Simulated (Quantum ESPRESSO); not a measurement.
# PrO (Fm-3m) in Quantum ESPRESSO: equation of state

How stiff is PrO in PBE, and what volume does it want? The cell is scaled to several volumes.

All numbers are computed with Quantum ESPRESSO 7.5; they aren't measurements. Logs are shortened: lines on timing, memory, paths and dates and some standing lists are left out, and cuts for length are marked.

### Step 1. The crystal as given

Symmetry: Fm-3m, No. 225, cubic system. Conventional cell: a = 5.079 Å, b = 5.079 Å, c = 5.079 Å, α = 90.00°, β = 90.00°, γ = 90.00°. Pr (site symmetry m-3m) is surrounded by 6 O at 2.54 Å. Around O (site symmetry m-3m) lie 6 Pr at 2.54 Å.

The cell comes from a database or a generator and needn't be the stable form of this composition.

### Step 2. Single point, PBE, collinear spin, ferromagnetic start, 15.39 Å³/atom

pw.in

```
&CONTROL
  calculation = 'scf'
  prefix = 'pwscf'
  outdir = './tmp'
  pseudo_dir = './pseudo'
  tprnfor = .true.
  tstress = .true.
  disk_io = 'nowf'
/
&SYSTEM
  ibrav = 0
  nat = 2
  ntyp = 2
  ecutwfc = 55
  ecutrho = 440
  nbnd = 19
  occupations = 'smearing'
  smearing = 'fd'
  degauss = 0.00367493
  nspin = 2
  starting_magnetization(1) = 0.1538
  starting_magnetization(2) = 0
/
&ELECTRONS
  conv_thr = 4d-10
  electron_maxstep = 120
  mixing_beta = 0.3
/
ATOMIC_SPECIES
Pr   140.9077 Pr.paw.z_13.atompaw.wentzcovitch.v1.2.upf
O     15.9990 O.pbe-n-kjpaw_psl.0.1.UPF
CELL_PARAMETERS angstrom
   0.0000000000    2.4875281984    2.4875281984
   2.4875281984    0.0000000000    2.4875281984
   2.4875281984    2.4875281984    0.0000000000
ATOMIC_POSITIONS crystal
Pr     0.0000000000    0.0000000000    0.0000000000
O      0.5000000000    0.5000000000    0.5000000000
K_POINTS automatic
9 9 9 0 0 0
```

Potentials or basis: SSSP 1.3 efficiency PBE.

Run with:

```bash
$ OMP_NUM_THREADS=1 pw.x -in pw.in > pw.out
```

pw.out:

```text
This program is part of the open-source Quantum ESPRESSO suite
     for quantum simulation of materials; please cite
         "P. Giannozzi et al., J. Phys.:Condens. Matter 21 395502 (2009);
         "P. Giannozzi et al., J. Phys.:Condens. Matter 29 465901 (2017);
         "P. Giannozzi et al., J. Chem. Phys. 152 154105 (2020);
     in publications or presentations arising from this work. More details at

     file Pr.paw.z_13.atompaw.wentzcovitch.v1.2.upf: wavefunction(s)  6S 0P 5D 0D 0F renormalized
     file O.pbe-n-kjpaw_psl.0.1.UPF: wavefunction(s)  2P renormalized
     Message from routine setup:
     using ibrav=0 with symmetry is DISCOURAGED, use correct ibrav instead

     G-vector sticks info
     --------------------
     sticks:   dense  smooth     PW     G-vecs:    dense   smooth      PW
     Sum        1345     673    211                32455    11575    1989

     Using Slab Decomposition

     bravais-lattice index     =            0
     lattice parameter (alat)  =       6.6479  a.u.
     unit-cell volume          =     207.7450 (a.u.)^3
     number of atoms/cell      =            2
     number of atomic types    =            2
     number of electrons       =        19.00
     number of Kohn-Sham states=           19
     kinetic-energy cutoff     =      55.0000  Ry
     charge density cutoff     =     440.0000  Ry
     scf convergence threshold =      4.0E-10
     mixing beta               =       0.3000
     number of iterations used =            8  plain     mixing
     Exchange-correlation= SLA  PW   PBX  PBC
                           (   1   4   3   4   0   0   0)

     celldm(1)=   6.647860  celldm(2)=   0.000000  celldm(3)=   0.000000
     celldm(4)=   0.000000  celldm(5)=   0.000000  celldm(6)=   0.000000

     crystal axes: (cart. coord. in units of alat)
               a(1) = (   0.000000   0.707107   0.707107 )
               a(2) = (   0.707107   0.000000   0.707107 )
               a(3) = (   0.707107   0.707107   0.000000 )

     reciprocal axes: (cart. coord. in units 2 pi/alat)
               b(1) = ( -0.707107  0.707107  0.707107 )
               b(2) = (  0.707107 -0.707107  0.707107 )
               b(3) = (  0.707107  0.707107 -0.707107 )

     PseudoPot. # 1 for Pr read from file:
     Pr.paw.z_13.atompaw.wentzcovitch.v1.2.upf
     Pseudo is Projector augmented-wave + core cor, Zval = 13.0
     Generated using ATOMPAW code
     Shape of augmentation charge: BESSEL
     Using radial grid of 1103 points,  8 beta functions with:
                l(1) =   0
                l(2) =   0
                l(3) =   1
                l(4) =   1
                l(5) =   2
                l(6) =   2
                l(7) =   3
                l(8) =   3
     Q(r) pseudized with 0 coefficients

     PseudoPot. # 2 for O  read from file:
     O.pbe-n-kjpaw_psl.0.1.UPF
     Pseudo is Projector augmented-wave + core cor, Zval =  6.0
     Generated using "atomic" code by A. Dal Corso  v.5.0.99 svn rev. 10869
     Shape of augmentation charge: BESSEL
     Using radial grid of 1095 points,  4 beta functions with:
                l(1) =   0
                l(2) =   0
                l(3) =   1
                l(4) =   1
     Q(r) pseudized with 0 coefficients

     atomic species   valence    mass     pseudopotential
     Pr               13.00   140.90770     Pr( 1.00)
     O                 6.00    15.99900     O ( 1.00)

     Starting magnetic structure
     atomic species   magnetization
     Pr              0.154
     O               0.000

     48 Sym. Ops., with inversion, found

   Cartesian axes

     site n.     atom                  positions (alat units)
         1        Pr     tau(   1) = (   0.0000000   0.0000000   0.0000000  )
         2        O      tau(   2) = (   0.7071068   0.7071068   0.7071068  )

     number of k points=    35  Fermi-Dirac smearing, width (Ry)=  0.0037
                       cart. coord. in units 2pi/alat
        k(    1) = (   0.0000000   0.0000000   0.0000000), wk =   0.0013717
        k(    2) = (   0.0785674   0.0785674  -0.0785674), wk =   0.0109739
        k(    3) = (   0.1571348   0.1571348  -0.1571348), wk =   0.0109739
        k(    4) = (   0.2357023   0.2357023  -0.2357023), wk =   0.0109739
        k(    5) = (   0.3142697   0.3142697  -0.3142697), wk =   0.0109739
        k(    6) = (   0.1571348   0.0000000  -0.0000000), wk =   0.0082305
[... 27 lines left out ...]
        k(   34) = (  -0.0000000  -0.4714045   0.6285394), wk =   0.0329218
        k(   35) = (  -0.0785674  -0.3928371   0.7071068), wk =   0.0329218

     Dense  grid:    32455 G-vectors     FFT dimensions: (  45,  45,  45)

     Smooth grid:    11575 G-vectors     FFT dimensions: (  32,  32,  32)

     Generating pointlists ...
     new r_m :   0.2917 (alat units)  1.9391 (a.u.) for type    1
     new r_m :   0.2917 (alat units)  1.9391 (a.u.) for type    2

     Initial potential from superposition of free atoms

     starting charge      18.9926, renormalised to      19.0000
     Starting wfcs are   36 randomized atomic wfcs

     Self-consistent Calculation

     iteration #  1     ecut=    55.00 Ry     beta= 0.30
     Davidson diagonalization with overlap
     ethr =  1.00E-02,  avg # of iterations =  2.0

     total energy              =    -550.13101195 Ry
     estimated scf accuracy    <       0.47071055 Ry

     total magnetization       =     1.69 Bohr mag/cell
     absolute magnetization    =     1.76 Bohr mag/cell

     iteration #  2     ecut=    55.00 Ry     beta= 0.30
     Davidson diagonalization with overlap
     ethr =  2.48E-03,  avg # of iterations =  2.0

     total energy              =    -550.22958908 Ry
     estimated scf accuracy    <       0.28748216 Ry

     total magnetization       =     2.74 Bohr mag/cell
     absolute magnetization    =     2.88 Bohr mag/cell

     iteration #  3     ecut=    55.00 Ry     beta= 0.30
     Davidson diagonalization with overlap
     ethr =  1.51E-03,  avg # of iterations =  1.0

     total energy              =    -550.27194161 Ry
     estimated scf accuracy    <       0.01990577 Ry

     total magnetization       =     1.98 Bohr mag/cell
     absolute magnetization    =     2.08 Bohr mag/cell
[... 95 lines left out ...]
     total energy              =    -550.28358048 Ry
     estimated scf accuracy    <          5.8E-09 Ry

     total magnetization       =     2.26 Bohr mag/cell
     absolute magnetization    =     2.38 Bohr mag/cell

     iteration # 14     ecut=    55.00 Ry     beta= 0.30
     Davidson diagonalization with overlap
     ethr =  3.04E-11,  avg # of iterations =  4.2

     total energy              =    -550.28358052 Ry
     estimated scf accuracy    <          2.1E-09 Ry

     total magnetization       =     2.26 Bohr mag/cell
     absolute magnetization    =     2.38 Bohr mag/cell

     iteration # 15     ecut=    55.00 Ry     beta= 0.30
     Davidson diagonalization with overlap
     ethr =  1.12E-11,  avg # of iterations =  1.9

     Magnetic moment per site  (integrated on atomic sphere of radius R)
     atom   1 (R=0.292)  charge=  8.9892  magn=  1.9772
     atom   2 (R=0.292)  charge=  6.4575  magn= -0.0485

     End of self-consistent calculation

 ------ SPIN UP ------------

          k = 0.0000 0.0000 0.0000 (  1459 PWs)   bands (ev):

   -20.1086  -3.0769  -1.2462  -1.2462  -1.2462  11.6669  11.6669  11.6669
    16.0981  16.4372  16.4372  16.4372  17.0556  17.2050  17.2050  17.2050
    17.2460  17.2460  17.2460

          k = 0.0786 0.0786-0.0786 (  1429 PWs)   bands (ev):

   -20.0727  -3.4803  -1.2646  -1.2646  -0.9527  11.3431  11.4758  11.4758
    15.9255  16.2864  16.2864  16.4391  16.9356  17.0634  17.0634  17.6807
    17.6847  17.6847  17.7062

          k = 0.1571 0.1571-0.1571 (  1417 PWs)   bands (ev):

   -19.9800  -4.2283  -1.3103  -1.3103  -0.4839  10.6567  11.0360  11.0360
    15.8035  16.1143  16.1143  16.4441  16.8557  16.8847  16.8847  18.0301
    18.5891  18.5891  19.2233

          k = 0.2357 0.2357-0.2357 (  1441 PWs)   bands (ev):

   -19.8713  -4.8934  -1.3610  -1.3610  -0.1375  10.0040  10.5951  10.5951
    15.9889  16.0190  16.0190  16.4497  16.7757  16.7757  16.8418  18.1683
    19.6391  19.6391  21.0522

          k = 0.3143 0.3143-0.3143 (  1434 PWs)   bands (ev):

   -19.7983  -5.2749  -1.3933  -1.3933   0.0358   9.6225  10.3335  10.3335
    15.9792  15.9792  16.2429  16.4534  16.7291  16.7291  16.8667  18.1792
    20.3972  20.3972  22.4305

          k = 0.1571 0.0000-0.0000 (  1427 PWs)   bands (ev):
[... 133 lines left out ...]
   -19.7571  -4.9548  -1.9228  -1.6218  -0.3696  10.1595  10.7574  11.1511
    15.8709  15.9731  16.2359  16.3744  16.5473  16.7389  16.8889  18.1719
    19.2624  21.1127  21.9200

          k = 0.4714 0.1571-0.0000 (  1431 PWs)   bands (ev):

   -19.7858  -4.4178  -1.9387  -1.8311  -0.9585  10.9657  11.1816  11.8009
    14.8828  16.0507  16.2018  16.2843  16.5516  16.9004  16.9141  17.2638
    19.9784  20.9979  21.5836

          k =-0.1571-0.4714 0.6285 (  1433 PWs)   bands (ev):

   -19.7298  -4.5080  -2.2530  -2.0039  -0.7820  10.6925  11.4756  11.6799
    15.3250  15.9933  16.2429  16.3179  16.4884  16.8026  16.9025  17.4750
    19.7642  21.0843  22.1673

          k =-0.0786-0.3928 0.5500 (  1434 PWs)   bands (ev):

   -19.7160  -4.6080  -2.4277  -1.9218  -0.5871  10.3831  11.3030  11.8023
    15.7917  15.9210  16.3186  16.3339  16.4176  16.7446  16.9020  18.0446
    18.8221  21.3045  22.0402

          k = 0.0000-0.3143 0.4714 (  1427 PWs)   bands (ev):

   -19.7512  -4.7025  -2.2642  -1.7008  -0.4698  10.2875  10.8602  11.8347
    15.7597  15.9683  16.1807  16.3454  16.5308  16.7446  16.9066  18.1042
    19.0244  21.0925  21.2723

          k =-0.0786-0.5500 0.7071 (  1428 PWs)   bands (ev):

   -19.7054  -3.9815  -2.7179  -2.1029  -1.2905  11.3202  11.9317  12.1058
    14.5608  16.0066  16.2591  16.2842  16.4993  16.9032  16.9053  17.1742
    20.3505  21.0656  22.7601

          k =-0.0000-0.4714 0.6285 (  1438 PWs)   bands (ev):

   -19.6954  -4.1578  -2.8179  -2.1332  -0.9041  10.8118  11.7627  12.1778
    15.2115  15.9703  16.2916  16.3158  16.4442  16.8061  16.9034  17.3791
    19.7852  20.7383  22.9674

          k =-0.0786-0.3928 0.7071 (  1439 PWs)   bands (ev):

   -19.6988  -4.2966  -2.4829  -2.4525  -0.6454  10.4857  11.8951  11.9798
    15.6302  15.8907  16.3071  16.3298  16.4112  16.7500  16.9033  17.8682
    18.7145  20.8097  23.0409

 ------ SPIN DOWN ----------

          k = 0.0000 0.0000 0.0000 (  1459 PWs)   bands (ev):

   -19.1331  -3.1230  -0.4565  -0.4565  -0.4565  11.6922  11.6922  11.6922
    17.0385  17.6681  17.8092  17.8092  17.8092  18.2533  18.2533  18.2533
    18.3710  18.3710  18.3710

          k = 0.0786 0.0786-0.0786 (  1429 PWs)   bands (ev):

   -19.0947  -3.4248  -0.4736  -0.4736  -0.2718  11.3975  11.4999  11.4999
    16.7765  17.7662  17.7662  17.8569  18.1647  18.1647  18.2898  18.3733
    18.4799  18.6476  18.6477

          k = 0.1571 0.1571-0.1571 (  1417 PWs)   bands (ev):

   -18.9953  -4.0630  -0.5161  -0.5161   0.0690  10.7634  11.0581  11.0581
    16.6163  17.7156  17.7156  17.8786  18.0342  18.0342  18.3793  18.7184
    19.3795  19.3795  19.8408

          k = 0.2357 0.2357-0.2357 (  1441 PWs)   bands (ev):

   -18.8783  -4.6740  -0.5630  -0.5630   0.3409  10.1540  10.6158  10.6158
    16.8434  17.6815  17.6815  17.8833  17.9722  17.9722  18.3861  18.7508
    20.2972  20.2972  21.7112

          k = 0.3143 0.3143-0.3143 (  1434 PWs)   bands (ev):

   -18.7995  -5.0350  -0.5928  -0.5928   0.4803   9.7960  10.3533  10.3533
    17.2043  17.6640  17.6640  17.9053  17.9529  17.9529  18.3905  18.6130
    20.9730  20.9730  23.1555

          k = 0.1571 0.0000-0.0000 (  1427 PWs)   bands (ev):
[... 133 lines left out ...]
   -18.7558  -4.7363  -1.1556  -0.8593   0.1172  10.2615  10.8127  11.2186
    16.9725  17.4242  17.7183  17.8548  17.9142  17.9218  18.2751  18.8917
    19.9289  21.7541  22.3994

          k = 0.4714 0.1571-0.0000 (  1431 PWs)   bands (ev):

   -18.7873  -4.2348  -1.1785  -1.1033  -0.4157  11.0557  11.2184  11.8751
    15.5452  17.5827  17.7971  17.8153  17.9291  17.9483  18.2691  18.4510
    20.5512  21.5230  22.2590

          k =-0.1571-0.4714 0.6285 (  1433 PWs)   bands (ev):

   -18.7271  -4.3269  -1.5256  -1.2759  -0.2208  10.7543  11.5535  11.7607
    16.1007  17.4635  17.7828  17.8272  17.8947  17.9239  18.2356  18.5818
    20.4011  21.5377  22.8114

          k =-0.0786-0.3928 0.5500 (  1434 PWs)   bands (ev):

   -18.7121  -4.4273  -1.6903  -1.1898  -0.0365  10.4454  11.3784  11.8883
    16.9162  17.1673  17.7714  17.8323  17.8660  17.9245  18.2236  18.9070
    19.5739  21.7454  22.7137

          k = 0.0000-0.3143 0.4714 (  1427 PWs)   bands (ev):

   -18.7498  -4.5101  -1.5160  -0.9485   0.0576  10.3610  10.9143  11.9238
    16.7020  17.4276  17.7724  17.7914  17.9049  17.9334  18.2350  18.9882
    19.6486  21.5699  21.9814

          k =-0.0786-0.5500 0.7071 (  1428 PWs)   bands (ev):

   -18.7014  -3.8693  -2.0449  -1.3491  -0.6591  11.3731  12.0135  12.1815
    15.1966  17.5282  17.8268  17.8619  17.8718  17.9188  18.2699  18.4234
    20.8144  21.6885  23.1878

          k =-0.0000-0.4714 0.6285 (  1438 PWs)   bands (ev):

   -18.6904  -4.0462  -2.0876  -1.3951  -0.3073  10.8636  11.8471  12.2596
    15.9702  17.4013  17.8240  17.8336  17.8532  17.9176  18.2258  18.5442
    20.4712  21.1710  23.8536

          k =-0.0786-0.3928 0.7071 (  1439 PWs)   bands (ev):

   -18.6938  -4.1647  -1.7662  -1.7108  -0.0506  10.5281  11.9803  12.0708
    16.5855  17.1670  17.8085  17.8383  17.8586  17.9187  18.1898  18.8648
    19.4978  21.2493  23.7144

     the Fermi energy is    16.2293 ev

!    total energy              =    -550.28358052 Ry
     total all-electron energy =      -659.130473 Ry
     estimated scf accuracy    <          3.8E-10 Ry
     smearing contrib. (-TS)   =      -0.00382628 Ry
     internal energy E=F+TS    =    -550.27975424 Ry

     The total energy is F=E-TS. E is the sum of the following terms:
     one-electron contribution =      -2.57629978 Ry
     hartree contribution      =      19.16249469 Ry
     xc contribution           =     -19.78290632 Ry
     ewald contribution        =    -118.05517825 Ry
     one-center paw contrib.   =    -429.02786458 Ry

     total magnetization       =     2.26 Bohr mag/cell
     absolute magnetization    =     2.38 Bohr mag/cell

     convergence has been achieved in  15 iterations

     Forces acting on atoms (cartesian axes, Ry/au):

     atom    1 type  1   force =     0.00000000    0.00000000    0.00000000
     atom    2 type  2   force =     0.00000000   -0.00000000    0.00000000

     Total force =     0.000000     Total SCF correction =     0.000000

     Computing stress (Cartesian axis) and pressure

          total   stress  (Ry/bohr**3)                   (kbar)     P=       26.77
   0.00018199   0.00000000  -0.00000000           26.77        0.00       -0.00
  -0.00000000   0.00018199  -0.00000000           -0.00       26.77       -0.00
  -0.00000000   0.00000000   0.00018199           -0.00        0.00       26.77

=------------------------------------------------------------------------------=
   JOB DONE.
=------------------------------------------------------------------------------=
```

Wall time 73 s (1 thread of Intel Xeon Platinum 8488C (Sapphire Rapids), shared host); peak memory 0.38 GiB.

Results:

* Free energy: -7486.9895 eV
* Pressure: 2.7 GPa
* Band gap on the k mesh: none (metal or under the smearing width)
* Net moment: 2.26 μB per cell
* Absolute moment: 2.38 μB per cell
* Site moments: Pr +1.98; O -0.05 μB
* Valence electrons inside the program's atomic spheres: Pr 8.99; O 6.46

Caveat: the magnetic or orbital state may not be the lowest; spin-orbit coupling is left out, which moves the levels of the heavy elements; without U or exact exchange the f levels are misplaced, which can close gaps and shift moments and volumes.

[end of part 1 of 2]
